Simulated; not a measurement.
**Na3YCl6: the band gap up the ladder of functionals**

One table from this session's results is given with a row withheld; the runs are named, their logs left out.

Program: an electronic-structure code. PAW datasets, plane waves. (Simulation; spin polarisation is off.)

## The structure to begin with

The cell was relaxed beforehand with r2SCAN.

It is trigonal, R-3 (No. 148); a = 7.004 Å, c = 18.751 Å in the conventional setting, 26.55 Å³ an atom. Near Na stand 6 Cl at 2.74–2.95 Å; near Na stand 6 Cl at 2.80 Å; near Y stand 6 Cl at 2.64 Å; near Cl stand 1 Y at 2.64 Å and 3 Na at 2.74–2.95 Å.

As a file:

```cif
data_structure
_symmetry_space_group_name_H-M 'P 1'
_symmetry_Int_Tables_number 1
_cell_length_a 7.4445
_cell_length_b 7.4445
_cell_length_c 7.4445
_cell_angle_alpha 56.123
_cell_angle_beta 56.123
_cell_angle_gamma 56.123
_cell_volume 265.55
loop_
_atom_site_label
_atom_site_type_symbol
_atom_site_fract_x
_atom_site_fract_y
_atom_site_fract_z
_atom_site_occupancy
Na1 Na 0.80347 0.80347 0.80347 1
Na2 Na 0.50000 0.50000 0.50000 1
Na3 Na 0.19653 0.19653 0.19653 1
Y1 Y 0.00000 0.00000 0.00000 1
Cl1 Cl 0.22335 0.62597 0.89265 1
Cl2 Cl 0.89265 0.22335 0.62597 1
Cl3 Cl 0.62597 0.89265 0.22335 1
Cl4 Cl 0.37403 0.10735 0.77665 1
Cl5 Cl 0.10735 0.77665 0.37403 1
Cl6 Cl 0.77665 0.37403 0.10735 1
```

The first run:

File input.yaml:

```yaml
crystal:
  lattice:
    - [3.5020346245, 2.0219006332, 6.2504566771]
    - [-3.5020346245, 2.0219006332, 6.2504566771]
    - [0.0, -4.0438012664, 6.250456677]
  atoms:
    - { symbol: Na, position: [0.8034690057, 0.8034690057, 0.8034690057] }
    - { symbol: Na, position: [0.5, 0.5, 0.5] }
    - { symbol: Na, position: [0.1965309943, 0.1965309943, 0.1965309943] }
    - { symbol: "Y", position: [0.0, 0.0, 0.0] }
    - { symbol: Cl, position: [0.2233540463, 0.6259724883, 0.8926480856] }
    - { symbol: Cl, position: [0.8926480856, 0.2233540463, 0.6259724883] }
    - { symbol: Cl, position: [0.6259724883, 0.8926480856, 0.2233540463] }
    - { symbol: Cl, position: [0.3740275117, 0.1073519144, 0.7766459537] }
    - { symbol: Cl, position: [0.1073519144, 0.7766459537, 0.3740275117] }
    - { symbol: Cl, position: [0.7766459537, 0.3740275117, 0.1073519144] }
kpoints:
  mp_grid: { grid: [4, 4, 4] }
  band_path:
    path:
      - [[0.0, 0.0, 0.0], [-0.5, -0.5, -0.5], [-0.5, -0.2364264075476, -0.7635735924524]]
      - [[-0.2364264075476, 0.2364264075476, -0.5], [-1.600354492167e-16, -1.600354492167e-16, -0.5], [0.0, 0.0, 0.0], [-1.744952430178e-16, 0.3682132037738, -0.3682132037738]]
      - [[-0.3682132037738, -1.056047464388e-16, -0.6317867962262], [-0.5, 8.687165979617e-17, -0.5], [0.0, 0.0, 0.0]]
    npoints: 10
hamiltonian:
  xc: pbe
scf:
  occupations: { method: fermi_dirac, width: 0.02 }
  n_extra_bands: 6
output:
  forces: true
  stress: true
  eigenvalues: true
  write_density: true
  write_potential: true
  elf: true
  volumetric_format: npy
```

On the command line:

```sh
$ dft run input.yaml --threads 4 --pin off --max-ram 7372MiB --backend cpu --events-out ev --progress --plain --runs-dir out
```

Among the steps run: PBE band path; r2SCAN; HSE06; Single point with PBE+SOC; Single point with PBE0; Single point with LDA; Single point with DDH-PBE0; Single point with r2SCAN0.

One of the session's tables, all rows but one given; the rest of the session is left out.

| level | gap (eV) |
| --- | --- |
| PBE | ? |
| r2SCAN | 5.86 |
| HSE06 | 6.78 |
| PBE+SOC | 5.28 |
| PBE0 | 7.54 |
| LDA | 5.09 |
| DDH-PBE0 | 8.73 |
| r2SCAN0 | 7.90 |

**Question.** Estimate the row for PBE.

**Answer.** gap (eV): 5.31. In the column «gap (eV)» it lies between PBE+SOC (5.28) and r2SCAN (5.86).

The gap runs from 5.09 eV (LDA) to 8.73 eV (DDH-PBE0). PBE reaches 78 % of the HSE06 value, and r2SCAN 86 %. PBE0 lies 0.77 eV above HSE06, which differs from it by screening the long-range exchange.

Caveats from the session: Warnings in the runs' records: stress exchange threshold loose, stress scf threshold loose.

Cost: 8 timed runs behind this (inputs of 10 atoms) took 2.1 s to 4.2 min of wall time each (median 87 s), on 4 threads of Intel Xeon 6975P-C (Granite Rapids). For example: LDA single point, 2.1 s; PBE band structure, 4 s; r2SCAN single point, 5.2 s; PBE0 single point, 2.6 min; HSE06 single point, 2.6 min; r2SCAN0 single point, 4.2 min. The times give a sense of scale, and aren't a controlled comparison. The hosts were shared, so the times are rough. The program was a development build.
